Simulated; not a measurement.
## How far is PAW off for TlF?

```
CELL_PARAMETERS angstrom
0.00000 2.76570 3.06013
2.60715 0.00000 3.06013
2.60715 2.76570 0.00000
ATOMIC_POSITIONS crystal
Tl 0.00000 0.00000 0.00000
F 0.50000 0.50000 0.50000
```

Atoms are numbered in the order listed.

The geometry is COD entry 1010462, unchecked; take it as a test cell. It is an old determination, and later ones may differ. The listed cell was then made from it by scaling, straining or moving an atom.

No spin–orbit coupling, which matters for the heavy atoms here.

Methods: DFT, PBE, PAW with the program's default frozen-core files, scalar-relativistic; DFT, PBE, all-electron LAPW, scalar-relativistic.

For PAW: a Γ-centred 9×9×9 k mesh, Fermi–Dirac smearing of 0.01 eV, cutoff 420 eV, no spin polarisation. LAPW targets a basis error of 1 meV/atom. The runs share mesh, smearing and spin set-up. Plane-wave (PAW) pressures include the program's estimate of the Pulay term.

Stress and pressure are positive in compression.

The change that made this cell: volume scaled by 1.02.

| quantity | PAW | LAPW |
| --- | --- | --- |
| pressure (GPa) | 2.93 | 2.92 |
| stress xx (GPa) | 6.46 | 6.44 |
| stress yy (GPa) | 2.63 | 2.63 |
| stress zz (GPa) | -0.30 | -0.29 |
| band gap (eV) | 2.332 | 2.331 |

PAW's pressure differs from the LAPW value by about 0.01 GPa or less.

Timing: of two timed runs behind this (inputs of 2 atoms), the shorter took 7.2 s of wall time and the longer 39 s, on one thread (processor not recorded). The program was a development build.
